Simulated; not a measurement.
## EuAl2Ge2

Method: r²SCAN, scalar-relativistic; collinear spin; PAW, 500 eV, 8×8×4 k-mesh, Gaussian smearing of 0.05 eV. The datasets are the program's generated set soft_2.

```yaml
crystal:
  lattice:
    - [4.21751, 0.00000, 0.00000]
    - [-2.10875, 3.65247, 0.00000]
    - [0.00000, 0.00000, 7.17623]
  atoms:
    - { symbol: Eu, position: [0.00000, 0.00000, 0.00000] }
    - { symbol: Al, position: [0.33333, 0.66667, 0.62948] }
    - { symbol: Al, position: [0.66667, 0.33333, 0.37052] }
    - { symbol: Ge, position: [0.33333, 0.66667, 0.26605] }
    - { symbol: Ge, position: [0.66667, 0.33333, 0.73395] }
```

The chain of runs began from a measured cell (COD), expanded in volume.

Magnetic state: ferromagnetic, site spin moments Eu 6.79 μB.

The cell is relaxed to zero pressure at this level.

The cell has space group P-3m1 (read at 0.01 Å). In it the stress is 0.00, 0.00, 0.01, 0.00, 0.00, 0.00 GPa and the largest force component 0.005 eV/Å. Each change below starts from this cell, without further relaxation. Stress is in GPa, positive in compression, in the order xx, yy, zz, yz, xz, xy; energies are counted from the cell above and are free energies with the smearing's entropy, which match forces and stress in a metal.

Q: What happens when atom 4 (Ge) is moved by 0.20 Å along x?

A: The energy changes by 155.4 meV per cell, and the force on it along the shift is -1.578 eV/Å (−F/u = 7.89 eV/Å²). Stress: 0.90, 0.45, 0.22, -0.55, 0.42, -1.08. Spin moments: Eu 6.76 μB.
```tsv
atom	Fx (eV/Å)	Fy	Fz
Eu1	0.324	0.047	-0.070
Al2	0.014	-0.002	-0.050
Al3	1.227	-0.282	0.191
Ge4	-1.578	0.253	-0.051
Ge5	0.013	-0.016	-0.020
```
In a harmonic crystal the energy would rise by −½F·u = ½ × 7.89 × 0.20² eV = 157.8 meV, which matches.

Q: A single strain component, atoms carried along, gave the stress 0.00, 0.03, 0.00, 0.00, -0.18, 0.51. Which component, and about how large?

A: An engineering strain of -1 % in xy; the energy changes by 1.7 meV per cell.

Q: All atoms and the cell are disturbed at random:
```xyz
5
Lattice="4.1716 0.0086 -0.0220 -2.0784 3.7156 -0.0069 -0.0374 -0.0352 7.3252" Properties=species:S:1:pos:R:3 pbc="T T T"
Eu   -0.0061    0.0219   -0.0092
Al   -0.0223    2.4796    4.6095
Al    2.0714    1.2280    2.7198
Ge   -0.0191    2.4698    1.8945
Ge    2.0877    1.1787    5.3778
```
Give the energy change, the stress and the forces.

A: 72.8 meV per cell; stress -0.13, -2.32, -3.18, 0.21, 0.51, -0.18 GPa.
```
atom  Fx (eV/Å)      Fy      Fz
 Eu1      0.053  -0.130   0.092
 Al2      0.113  -0.284  -0.237
 Al3     -0.012  -0.043  -0.070
 Ge4      0.049   0.070   0.509
 Ge5     -0.203   0.388  -0.294
```

Without a U the 4f levels of Eu lie too near the Fermi level, so their share of the states there, and what hangs on it, is overstated. For elements this heavy, spin–orbit coupling would shift levels and gaps; it isn't included here. The run wasn't fully tested for a lower electronic state. Site moments are of spin, integrated over atomic spheres. Only parallel moments were tried, so the real magnetic order may be another.

Run times: 4 timed runs behind this (inputs of 5 atoms) took 63 s to 2.3 min of wall time each, on 4 threads of Arm Neoverse V1. Launch command: `dft run input.yaml --threads 4 --pin off --max-ram 7168MiB --backend cpu --events-out ev --progress --plain --runs-dir out`. The hosts were shared with other jobs. The program was a development build.
